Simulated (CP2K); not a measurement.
**LaP under changes of volume**

One of the cells (27.339 Å³/atom); the others are scaled copies at fixed shape and fractional positions:

```
La P
1.0
     4.26032    0.00000    0.00000
     2.13016    3.68954    0.00000
     2.13016    1.22985    3.47854
La P
1 1
Direct
  0.00000 0.00000 0.00000
  0.50000 0.50000 0.50000
```

| Quantity | Value |
| --- | --- |
| Program | CP2K 2026.2 |
| Functional | PBEsol |
| Potentials or basis | GTH_POTENTIALS La GTH-PBE-q11; POTENTIAL_UZH P GTH-PBE-q5; DZVP-MOLOPT-SR-GTH, DZVP-MOLOPT-PBE-GTH basis |
| Density cutoff | 6123 eV |
| k mesh | 8 × 8 × 8 |
| Occupations | fermi-dirac, width 0.1 eV |
| Spin | no spin polarisation |

```csv
volume (Å³/atom),energy over the lowest point (meV/atom),pressure (GPa)
25.699,18.88,4.6
26.245,6.43,2.7
26.792,0.36,0.9
27.339,0.00,-0.7
27.886,?,?
28.432,14.31,-3.4
28.979,28.02,-4.6
```

Problem. What does the run at 27.886 Å³/atom give?

Solution. Energy over the lowest point 4.82 meV/atom; pressure -2.1 GPa.

Worked out: A Birch-Murnaghan fit of order 3 (a polynomial in V^(-2/3)) to the other rows has its minimum at 27.10 Å³/atom with B0 = V·E''(V) = 79 GPa and B' = 4.1. It gives 4.83 meV/atom at 27.886 Å³/atom, against the run's 4.82, and -dE/dV = -2.1 GPa, against -2.1.

Energies are extrapolated to zero smearing.

Caveats: the potentials were made for another functional, which shifts forces and pressure; the basis of atomic orbitals isn't converged, which shifts pressures, moduli and gaps.

Timing: 7 timed runs behind this (PBEsol single point; inputs of 2 atoms) took 36 to 48 s of wall time each (median 45 s), on 2 threads of Arm Neoverse V1. Launch command: `OMP_NUM_THREADS=2 cp2k.psmp -i lap_eos.inp -o lap_eos.out`. The hosts were shared with other jobs, which can slow a run.
